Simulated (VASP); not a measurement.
Wanted: the native input for a VASP 6.6.1 run.

- Task: single point
- Functional: PBE
- Potentials or basis: VASP PAW PBE potentials, release 64 (Zn, O)
- Cutoff: 520 eV
- k mesh: 10 × 10 × 10
- Occupations: fermi-dirac, width 0.05 eV
- Spin: no spin polarisation
- Further INCAR settings: ALGO = Normal; EDIFF = 1e-07; NBANDS = 16

The structure of ZnO lies in POSCAR:

```
ZnO
1.0
    0.0000000000      2.3145000000      2.3145000000
    2.3145000000      0.0000000000      2.3145000000
    2.3145000000      2.3145000000      0.0000000000
Zn O
1 1
Direct
    0.0000000000      0.0000000000      0.0000000000
    0.7500000000      0.7500000000      0.7500000000
```

Measurements of this composition are mostly on another form, of space group No. 186.

The input as run:

INCAR

```
SYSTEM = ZnO
PREC = Accurate
ENCUT = 520
EDIFF = 1E-7
ISMEAR = -1
SIGMA = 0.05
LREAL = .FALSE.
LASPH = .TRUE.
NELM = 80
ALGO = Normal
ISIF = 2
LWAVE = .FALSE.
LCHARG = .TRUE.
GGA = PE
LELF = .TRUE.
LVHAR = .TRUE.
NBANDS = 16
```

KPOINTS

```
regular mesh
0
G
  10 10 10
  0 0 0
```

Potentials or basis: VASP PAW PBE potentials, release 64 (Zn, O).

Command:

```console
$ cat potpaw_PBE.64/Zn/POTCAR potpaw_PBE.64/O/POTCAR > POTCAR
$ mpirun -np 1 vasp_std > vasp.out
```

Results of the run:

```
Pressure               : 0.0 GPa
Band gap on the k mesh : 0.62 eV, direct
```

Run time: 7.5 s on 1 thread of Intel(R) Xeon(R) Platinum 8559C (Emerald Rapids), on a shared host, peak memory 0.14 GiB.
